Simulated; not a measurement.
**Strain and the gap of CsCl (Fm-3m)**

A 2-atom cell of CsCl (Fm-3m) from a materials database, relaxed with r2SCAN. It is cubic, Fm-3m (No. 225); a = 7.004 Å in the conventional setting, 42.95 Å³ an atom. Around Cs lie 6 Cl at 3.50 Å; around Cl lie 6 Cs at 3.50 Å.

The axes x, y and z are those of this cell:
```
Cs Cl
1.0
     0.00000    3.50210    3.50210
     3.50210    0.00000    3.50210
     3.50210    3.50210    0.00000
Cs Cl
1 1
Direct
  0.00000 0.00000 0.00000
  0.50000 0.50000 0.50000
```

Unstrained: With PBE the valence top lies at X and the conduction bottom at Γ, 4.926 eV higher; the smallest vertical gap, at Γ, is 4.947 eV. With r2SCAN the valence top lies at X and the conduction bottom at Γ, 5.486 eV higher; the smallest vertical gap, at Γ, is 5.511 eV. The HSE06 gap is indirect, 6.170 eV (X to Γ), below the direct gap of 6.198 eV at Γ. Meshes: PBE 6×6×6, r2SCAN 6×6×6, HSE06 4×4×4. Strains are changes of length per length. After each strain the atoms were relaxed again with r2SCAN within the symmetry that the strain leaves, so tilts or polar shifts that break it weren't tested; points keep the names that they have in the unstrained zone. No spin polarisation and no zero-point or thermal motion.

Changes of the least gap in eV (an overlap counts as a negative gap):
```
                                                      strain  volume change (%)  space group     PBE  r2SCAN   HSE06  energy rise, r2SCAN (meV/atom)
epitaxial -3.5 % in the xy plane, free normal strain +1.02 %               -5.9       I4/mmm  +0.079  +0.070  +0.073                            14.7
                          biaxial -1.04 % in x and y, z held               -2.1       I4/mmm  +0.045  +0.043  +0.039                             1.3
```

Epitaxial -3.5 % in the xy plane, free normal strain +1.02 %. HSE06: the gap goes from 6.170 to 6.243 eV (+0.073 eV). Stress change with r2SCAN, compression positive: xx +1.72, yy +1.72, zz 0.00 GPa.

Biaxial -1.04 % in x and y, z held. HSE06: the gap goes from 6.170 to 6.209 eV (+0.039 eV). Stress change with r2SCAN, compression positive: xx +0.43, yy +0.43, zz +0.10 GPa.

The runs are scalar-relativistic, without spin-orbit coupling.

The meshes of the hybrids are coarse, so their gaps aren't converged to the digits shown.

Wall time of the runs with 2 atoms in the input: PBE single point (3 runs), 0.7 to 1.4 s each; r2SCAN single point (3 runs), 1.6 to 2.9 s each; HSE06 single point (3 runs), 20 to 34 s each. They ran on 4 threads of Arm Neoverse V1 or Intel Xeon at 2.7 GHz. Launch command: `dft run input.yaml --threads 4 --pin off --max-ram 5529MiB --backend cpu --events-out ev --progress --plain --runs-dir out`. The times give a sense of scale, and aren't a controlled comparison. The hosts were shared, so the times are rough. The program was a development build.
